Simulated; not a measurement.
Runs of the program on Ge. It takes space group Imma (No. 74, orthorhombic). The conventional cell has a = 4.992 Å, b = 5.302 Å, c = 2.874 Å, α = 90.00°, β = 90.00°, γ = 90.00°. Around Ge (site symmetry mm2) lie 6 Ge at 2.68 to 2.87 Å. This isn't the form of Ge at room conditions, which is diamond.

```csv
task,level,cutoff (eV),pressure (GPa),V0 of scaled cells (Å³/atom),B0 (GPa),largest force (eV/Å)
equation of state,LDA,-,-,(b),83,-
equation of state,r2SCAN,-,-,18.67,(a),-
band structure,LDA,253,-4.2,-,-,(c)
band structure,PBEsol,252,-2.5,-,-,0.06
equation of state,PBEsol,-,-,18.39,79,-
```

Alike in all rows: potentials or basis all-electron LAPW, scalar-relativistic; no spin polarisation; cell as given; k mesh 11 × 11 × 11; smearing fermi-dirac 0.05 eV; basis error allowed 0.001 eV/atom.

Question: Fill in the values left out.

Answer: (a) 78; (b) 17.95; (c) 0.07.

Caveats: the cell was scaled at fixed shape and fractional positions, which overstates the stiffness of a crystal with free parameters, most of all of layers and chains (some runs).

Not every run made on this cell is shown here.

Timing: 5 timed runs behind this (inputs of 2 atoms) took 47 s to 2.8 min of wall time each (median 2.4 min), on one thread of Arm Neoverse V1 or Intel Xeon 6975P-C (Granite Rapids). Of these: LDA band structure, 47 s; r2SCAN equation of state, 2.8 min. Each time covers all that its run computed. The hosts were shared with other jobs. The program was a development build.
